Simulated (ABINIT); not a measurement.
Set up this calculation in ABINIT 10.8.3 (patched build), as the native input.

```
Task                : equation of state
Functional          : LDA
Potentials or basis : JTH PAW LDA v2.0
Cutoff              : 707 eV
k mesh              : 7 × 7 × 7
Occupations         : fermi-dirac, width 0.05 eV
Spin                : no spin polarisation
Fine-grid cutoff    : 1306.15 eV
```

Crystal: Cu3Pt.

```
Pt Cu
1.0
     3.71000    0.00000    0.00000
     0.00000    3.71000    0.00000
     0.00000    0.00000    3.71000
Pt Cu
1 3
Direct
  0.00000 0.00000 0.00000
  0.50000 0.50000 0.00000
  0.50000 0.00000 0.50000
  0.00000 0.50000 0.50000
```

These files were run (other wordings do the same):

run.abi

```
# Datasets: one volume each
ndtset 7
getwfk -1
scalecart1 3*0.9795861087
scalecart2 3*0.9864848297
scalecart3 3*0.9932883884
scalecart4 3*1.0000000000
scalecart5 3*1.0066227096
scalecart6 3*1.0131594038
scalecart7 3*1.0196128224

# Pseudopotentials
pp_dirpath "./"
pseudos "Pt.LDA_PW-JTH.xml, Cu.LDA_PW-JTH.xml"

# Structure
acell 7.0108839224 7.0108839224 7.0108839224
rprim
     1.0000000000     0.0000000000     0.0000000000
     0.0000000000     1.0000000000     0.0000000000
     0.0000000000     0.0000000000     1.0000000000
ntypat 2
znucl 78 29
natom 4
typat 1 2 2 2
xred
     0.0000000000     0.0000000000     0.0000000000
     0.5000000000     0.5000000000     0.0000000000
     0.5000000000     0.0000000000     0.5000000000
     0.0000000000     0.5000000000     0.5000000000

# Plane-wave basis
ecut 26.0
pawecutdg 48.0

# k points
kptopt 1
ngkpt 7 7 7
nshiftk 1
shiftk 0.0 0.0 0.0

# Exchange and correlation
ixc 7

# Bands and occupations
nband 41
occopt 3
tsmear 0.00183747

# SCF cycle
nstep 100
tolvrs 1.0e-9

# Output
iomode 3
prtwf 1
prtden 0
prteig 0
prtebands 0
enunit 1
```

Potentials or basis: JTH PAW LDA v2.0.

Launch:

```sh
$ abinit run.abi > log 2>&1
```

It gave:

* Equilibrium volume: 11.97 Å³/atom (rough: see the caveat)
* Bulk modulus: 211 GPa (rough)

Caveat: pressures at fixed basis lie under the slope of the energies; the minimum lies near or beyond the end of the volumes run.

Wall time 32 min on 1 thread of Intel(R) Xeon(R) Processor @ 2.50GHz (Skylake/Cascade Lake), with other jobs on the host, peak memory 0.19 GiB.
